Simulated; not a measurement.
## A run on Al₂Ru that went wrong

Intended: Al₂Ru, PBEsol, plane waves and PAW. The input:

```yaml
crystal:
  lattice:
    - [0.0, 7.5397031611, 8.2987829737]
    - [4.4455346534, 0.0, 8.2987829737]
    - [4.4455346534, 7.5397031611, 0.0]
  atoms:
    - { symbol: Al, position: [0.07906103, 0.42093897, 0.07906103] }
    - { symbol: Al, position: [0.42093897, 0.07906103, 0.42093897] }
    - { symbol: Al, position: [0.17093897, 0.82906103, 0.17093897] }
    - { symbol: Al, position: [0.82906103, 0.17093897, 0.82906103] }
    - { symbol: Ru, position: [0.75, 0.75, 0.75] }
    - { symbol: Ru, position: [0.5, 0.5, 0.5] }
basis:
  ecutwfc: 420
kpoints:
  mp_grid: { grid: [4, 4, 4] }
hamiltonian:
  xc: pbesol
scf:
  occupations: { method: gaussian, width: 0.1 }
  max_iter: 75
output:
  forces: true
  stress: true
  eigenvalues: true
```

Command:

```bash
dft run input.yaml --threads 1 --pin off --max-ram 2560MiB --backend cpu --events-out ev --progress --plain --runs-dir out
```

Output, shortened (HF is the Harris–Foulkes energy, dr2 the density residual in eV):

```text
Pseudopotential: Al, paw, valence charge 3, recommended cutoff 420 eV (normal)
Pseudopotential: Ru, paw, valence charge 16, recommended cutoff 420 eV (normal)
Crystal: 6 atoms, lattice volume = 556.317 Å³
Basis set: ecut = 420 eV, 10881 PW (Γ), exchange–correlation on 150×128×120 points (8 copies of the dense FFT grid, shifted against one another)
Bands: 28, of which v1, the nominal top of the filled ones, is band 22 counted from 1 (21 counted from 0)
Symmetry: 8 space group operations
Space group: Fddd (ITA 70), of the structure as read, at distance tolerance 8.2e-5 Å
k-points: 18 of 64
PAW frozen core: Al, regenerated for the run's functional, and the local potential with it (the file was generated under x = pbe(κ = 0.804, μ = 0.2195), c = pbe(β = 0.0667))
PAW frozen core: Ru, regenerated for the run's functional, and the local potential with it (the file was generated under x = pbe(κ = 0.804, μ = 0.2195), c = pbe(β = 0.0667))
Initial density: superposition of atomic densities, corrected by the library's trained network
SCF iter   1: HF=-13703.220667 eV  Δρ=2.87e-2  dr2=1.77e1
SCF iter   2: HF=-13702.533223 eV  Δρ=3.41e-2  dr2=1.11e1
SCF iter   3: HF=-13702.434112 eV  Δρ=2.87e-2  dr2=3.51e0
SCF iter   4: HF=-13702.281137 eV  Δρ=4.53e-3  dr2=5.50e-1
   ...
SCF iter  13: HF=-13702.246780 eV  Δρ=1.35e-5  dr2=1.01e-6
SCF iter  14: HF=-13702.246781 eV  Δρ=1.26e-5  dr2=4.44e-7
SCF iter  15: F=-13702.246781 eV  HF=-13702.246781 eV  Δρ=5.88e-6  dr2=9.85e-8
SCF 1 converged in 15 iterations: F = -13702.246781 eV  dr2 = 9.85e-8
SCF converged after 15 iterations
Free energy (F): -13702.246781 eV
E sigma→0 (E₀):  -13702.080069 eV
Entropy (-TS):   -0.333422 eV (-55.570 meV/atom)
Fermi energy:    -0.876639 eV
--- Forces (eV/Å), atoms counted from 1 ---
  atom   1  Al     0.00000000    -0.09671090     0.00000000
  atom   2  Al    -0.00000000     0.09671090     0.00000000
  atom   3  Al    -0.00000000     0.09671090     0.00000000
  atom   4  Al     0.00000000    -0.09671090     0.00000000
  atom   5  Ru    -0.00000000     0.00000000     0.00000000
  atom   6  Ru     0.00000000    -0.00000000     0.00000000
--- Stress (GPa, compression-positive) ---
       -2.530293      -0.000000      -0.000000
       -0.000000      -2.333857       0.000000
       -0.000000       0.000000      -2.571350
  P = ⅓ Tr σ = -2.4785 GPa (-24.785 kbar)
```

**Question.** What is the cause?
A. Plain mixing at a large step in a long cell
B. Too few SCF iterations allowed
C. Two atoms' positions swapped
D. Lattice vectors in bohr read as angstrom
E. An atom left out of the cell, with fixed occupations

**Answer.** D. Every length is 1.89 times too long, so the atoms are nearly free. The cure is the vectors in angstrom.

The change to the input (which also takes the mesh and smearing and iteration limit of the reference run):

```diff
 crystal:
   lattice:
-    - [0.0, 7.5397031611, 8.2987829737]
-    - [4.4455346534, 0.0, 8.2987829737]
-    - [4.4455346534, 7.5397031611, 0.0]
+    - [0.0, 3.9898374997, 4.3915250777]
+    - [2.3524746913, 0.0, 4.3915250777]
+    - [2.3524746913, 3.9898374997, 0.0]
 kpoints:
-  mp_grid: { grid: [4, 4, 4] }
+  mp_grid: { grid: [10, 10, 10] }
 scf:
-  occupations: { method: gaussian, width: 0.1 }
-  max_iter: 75
+  occupations: { method: gaussian, width: 0.01 }
```

The mended run converges, with a largest force of 0.015 eV/Å, a pressure of -0.53 GPa. The faulty run's energy lay 5.54 eV per atom higher.

Time of the mended run: 25 s on 1 thread of Intel(R) Xeon(R) Processor @ 2.70GHz, on a shared host, peak memory 0.57 GiB.